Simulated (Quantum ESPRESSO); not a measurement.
The system is Pa.

```
CELL_PARAMETERS angstrom
-1.96250 1.96250 1.61900
1.96250 -1.96250 1.61900
1.96250 1.96250 -1.61900
ATOMIC_POSITIONS crystal
Pa 0.00000 0.00000 0.00000
```

Base run:

* Program: Quantum ESPRESSO 7.5
* Functional: PBE
* Potentials or basis: unnamed-code NC SR PBE actinides with PseudoDojo
* Cutoff: 1116 eV
* Density cutoff: 4463 eV
* k mesh: 8 × 8 × 8
* Occupations: fermi-dirac, width 0.05 eV
* Spin: no spin polarisation

Its results: band gap on the k mesh none (metal or under the smearing width); pressure -1.0 GPa.

**Question.** The run is repeated on the same cell with these changes: k mesh from 8 × 8 × 8 to 9 × 9 × 9. What comes out?

**Answer.** Band gap on the k mesh none (metal or under the smearing width); pressure 0.2 GPa.

Caveats: spin-orbit coupling is left out, which moves the levels of the heavy elements; the Wannier minimisation didn't converge (some runs).

Time and hardware: of two timed runs behind this, the shorter took 4 min of wall time and the longer 12 min, on one thread of Intel Xeon 6975P-C (Granite Rapids) or Intel Xeon Platinum 8488C (Sapphire Rapids). The hosts were shared, so the times are rough.
